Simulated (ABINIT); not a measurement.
Runs of ABINIT 10.8.3 (patched build) on TiS2. Symmetry: P-3m1, No. 164, trigonal system. Conventional cell: a = 3.412 Å, b = 3.412 Å, c = 5.695 Å, α = 90.00°, β = 90.00°, γ = 120.00°. Ti (site symmetry -3m) is surrounded by 6 S at 2.43 Å. S (site symmetry 3m) is surrounded by 3 Ti at 2.43 Å. 

| task | level | potentials or basis | k mesh | mesh quality | gap on the mesh (eV) | pressure (GPa) | largest force (eV/Å) |
| --- | --- | --- | --- | --- | --- | --- | --- |
| band structure | LDA | JTH PAW LDA v2.0 | 9 × 9 × 5 | not flagged | none | (b) | 0.41 |
| single point | LDA | JTH PAW LDA v2.0 | 5 × 5 × 3 | coarse | none | (c) | 0.37 |
| single point | LDA | JTH PAW LDA v2.0 | 4 × 4 × 2 | coarse | none | -6.0 | 0.33 |
| band structure | PW91 | JTH PAW PBE v2.0 | 9 × 9 × 5 | not flagged | none | 0.3 | 0.13 |
| single point | PBEsol | JTH PAW PBE v2.0 | 5 × 5 × 3 | coarse | none | (a) | 0.22 |

Alike in all rows: no spin polarisation; cell as given; cutoff (eV) 544; smearing fermi-dirac 0.05 eV.

**Question.** Fill in the values left out.

**Answer.** (a) -3.3; (b) -6.2; (c) -6.1.

Caveats: some runs use coarse meshes; the PAW data sets were made with another functional, which shifts forces and pressure a little (some runs).

A gap of «none» marks a metal or a gap under the smearing width.

Runs at the PBE level aren't shown here.

Wall time of the runs with 3 atoms in the input: LDA single point (2 runs), 10 to 18 s each; PBEsol single point, 33 s; LDA band structure, 2 min; PW91 band structure, 2.6 min. They ran on one thread of Arm Neoverse V1. Launch command: `abinit run.abi > log 2>&1`. Each time covers all that its run computed. The hosts were shared, so the times are rough.
